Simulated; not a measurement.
# ThIr2: density of states with r2SCAN+U

ThIr2:

```
CELL_PARAMETERS angstrom
0.00000 3.82100 3.82100
3.82100 0.00000 3.82100
3.82100 3.82100 0.00000
ATOMIC_POSITIONS crystal
Th 0.75000 0.75000 0.75000
Th 0.50000 0.50000 0.50000
Ir 0.12500 0.62500 0.12500
Ir 0.12500 0.12500 0.62500
Ir 0.62500 0.12500 0.12500
Ir 0.12500 0.12500 0.12500
```

```
Program             : unnamed code
Task                : density of states
Functional          : r2SCAN
Potentials or basis : built-in PAW
Cutoff              : 500 eV (not typed: the program's choice for these potentials)
k mesh              : 5 × 5 × 5
Occupations         : fermi-dirac, width 0.05 eV
Spin                : no spin polarisation
Hubbard terms       : Ir d U = 6 eV, Th f U = 6 eV
Hubbard projectors  : ortho-atomic (the default)
Double counting     : fll (the default)
```

```
Pressure                             : 11.2 GPa
Band gap on the k mesh               : none (metal or under the smearing width)
Density of states at the Fermi level : 4.77 states/eV per cell
```

Levels at points of the mesh, in eV from the Fermi level:
```csv
k point,band 43,band 44,band 45,band 46,band 47,band 48,band 49,band 50
"(0.00, 0.00, 0.00)",-1.91,-1.91,0.39,0.39,0.39,1.80,2.02,2.02
```

States per cell in windows of 1 eV (zero at the Fermi level; states under -8 eV left out):
| from (eV) | total |
| --- | --- |
| -8.0 | 0.98 |
| -7.0 | 3.71 |
| -6.0 | 6.78 |
| -5.0 | 9.10 |
| -4.0 | 7.62 |
| -3.0 | 7.64 |
| -2.0 | 5.17 |
| -1.0 | 2.74 |
| 0.0 | 3.50 |
| 1.0 | 5.13 |
| 2.0 | 4.47 |
| 3.0 | 5.42 |
| 4.0 | 11.59 |
| 5.0 | 0.02 |
| 6.0 | 0.00 |
| 7.0 | 0.00 |

Eigenvalues of the final occupation matrices:
| site | spin | trace | eigenvalues |
| --- | --- | --- | --- |
| site 1 | 1 | 0.17 | 0.02 0.02 0.03 0.03 0.03 0.03 0.03 |
| site 2 | 1 | 0.17 | 0.02 0.02 0.03 0.03 0.03 0.03 0.03 |
| site 3 | 1 | 4.10 | 0.75 0.75 0.83 0.88 0.88 |
| site 4 | 1 | 4.10 | 0.75 0.75 0.83 0.88 0.88 |
| site 5 | 1 | 4.10 | 0.75 0.75 0.83 0.88 0.88 |
| site 6 | 1 | 4.10 | 0.75 0.75 0.83 0.88 0.88 |

Wall time 14 s on 2 threads of Arm Neoverse V1, with other jobs on the host, peak memory 0.79 GiB.

Caveat: the magnetic or orbital state may not be the lowest; spin-orbit coupling is left out, which moves the levels of the heavy elements; U without spin polarisation on a metal has little footing; the PAW data sets come from PBE, with cores solved anew for the run's functional, which leaves a small shift of forces and pressure; the U is typed as a test and isn't derived for this compound.
